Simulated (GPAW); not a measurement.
The system is SrFeO3.

```
Sr Fe O
1.0
     3.82881    0.00000    0.00000
     0.00000    3.82881    0.00000
     0.00000    0.00000    3.82881
Sr Fe O
1 1 3
Cartesian
  0.0000 0.0000 0.0000
  1.9144 1.9144 1.9144
  1.9144 1.9144 0.0000
  1.9144 0.0000 1.9144
  0.0000 1.9144 1.9144
```

The cell is a database's computed one.

Base run:

| Quantity | Value |
| --- | --- |
| Program | GPAW 26.7.0 |
| Functional | PBEsol |
| Potentials or basis | PAW data sets generated in the run's folder for this functional |
| Cutoff | 800 eV |
| Basis | pw |
| k mesh | 6 × 6 × 6 |
| Occupations | fermi-dirac, width 0.05 eV |
| Spin | collinear spin, ferromagnetic start |
| Starting moments | [0.0, 3.0, 0.0, 0.0, 0.0] μB |
| Hubbard terms | Fe d U = 3 eV |

Its results: pressure 2.5 GPa; net moment 4.07 μB per cell; site moments Sr +0.01; Fe +3.60; O +0.08 μB.

Q: After a change of settings the same cell gave: pressure -3.6 GPa; net moment 3.36 μB per cell; site moments Sr +0.01; Fe +2.75; O +0.11 μB. Which change was it?
A. hubbard terms from Fe d U = 3 eV to none
B. k mesh from 6 × 6 × 6 to 5 × 5 × 5; hubbard terms from Fe d U = 3 eV to none
C. hubbard terms from Fe d U = 3 eV to Fe d U = 8 eV

A: A.

Caveats: a cell with one magnetic atom can't hold antiferromagnetic order, which such compounds often take.

Wall time of the runs with 5 atoms in the input: PBEsol single point (2 runs), 40 to 72 s each on one thread of Arm Neoverse V2; PBEsol+U band structure (6 runs), 86 to 93 s each on one thread of AMD EPYC 9R45 (Zen 5); PBEsol band structure, 1.7 min on one thread of AMD EPYC 9R45 (Zen 5). The times give a sense of scale, and aren't a controlled comparison. The hosts were shared with other jobs, which can slow a run.
